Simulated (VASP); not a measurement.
## K: relaxation of the atoms with RPBE+D3(BJ)

The system is K, a slab with vacuum.

```
K
1.0
     4.79683    0.00000    0.00000
     0.00000    4.79683    0.00000
     0.00000    0.00000   25.17562
K
4
Direct
  0.50000 0.50000 0.29791
  0.00000 0.00000 0.43264
  0.50000 0.50000 0.56736
  0.00000 0.00000 0.70209
```

The slab is cut from a database's or a generator's crystal, which needn't be the stable form of the element.

- Program: VASP 6.6.1
- Task: relaxation of the atoms
- Functional: RPBE
- Dispersion: D3(BJ)
- Potentials or basis: VASP PAW PBE potentials, release 64 (K_sv)
- Cutoff: 520 eV
- k mesh: 5 × 5 × 1
- Occupations: fermi-dirac, width 0.05 eV
- Spin: no spin polarisation
- Dipole correction: yes
- Atoms held fixed (from 0): [0, 1]
- Further INCAR settings: ALGO = Normal; EDIFF = 1e-06; IBRION = 2; EDIFFG = -0.02; NSW = 60

```json
{
 "Energy gained by relaxing": "84.1 meV/atom",
 "Ionic steps": "18",
 "Band gap on the k mesh": "none (metal or under the smearing width)",
 "Dispersion energy per atom": "-0.528 eV"
}
```

Step by step:
```csv
step,energy change (eV),largest force (eV/Å),pressure (GPa)
1,0.0000,0.1899,-0.62
2,-0.0018,0.1897,-0.62
3,-0.0071,0.1900,-0.62
4,-0.0174,0.1897,-0.62
5,-0.0368,0.1902,-0.61
6,-0.0694,0.1901,-0.60
7,-0.1019,0.1890,-0.56
8,-0.1204,0.1885,-0.56
9,-0.1737,0.1883,-0.55
10,-0.2699,0.2041,-0.52
11,-0.2797,0.4912,-0.27
12,-0.3188,0.2260,-0.48
13,-0.3300,0.2856,-0.39
14,-0.3322,0.2412,-0.43
15,-0.3324,0.2431,-0.42
16,-0.3134,0.3675,-0.32
17,-0.3353,0.2651,-0.39
18,-0.3364,0.2389,-0.40
```

Final structure:
```yaml
crystal:
  lattice:
    - [4.79683, 0.00000, 0.00000]
    - [0.00000, 4.79683, 0.00000]
    - [0.00000, 0.00000, 25.17562]
  atoms:
    - { symbol: K, position: [0.50000, 0.50000, 0.29791] }
    - { symbol: K, position: [0.00000, 0.00000, 0.43264] }
    - { symbol: K, position: [0.50000, 0.50000, 0.50112] }
    - { symbol: K, position: [0.00000, 0.00000, 0.58877] }
```

Levels at points of the mesh, in eV from the Fermi level:
```
           k point  band 15  band 16  band 17  band 18  band 19  band 20  band 21  band 22
(0.00, 0.00, 0.00)   -15.65   -15.65    -2.34    -1.34    -0.43     0.54     1.28     1.41
```

Run time: 31 min on 1 thread of Intel(R) Xeon(R) Platinum 8259CL CPU @ 2.50GHz (Skylake/Cascade Lake) (shared host), peak memory 0.59 GiB.

Caveat: the PAW data sets were made with another functional, which shifts forces and pressure a little.
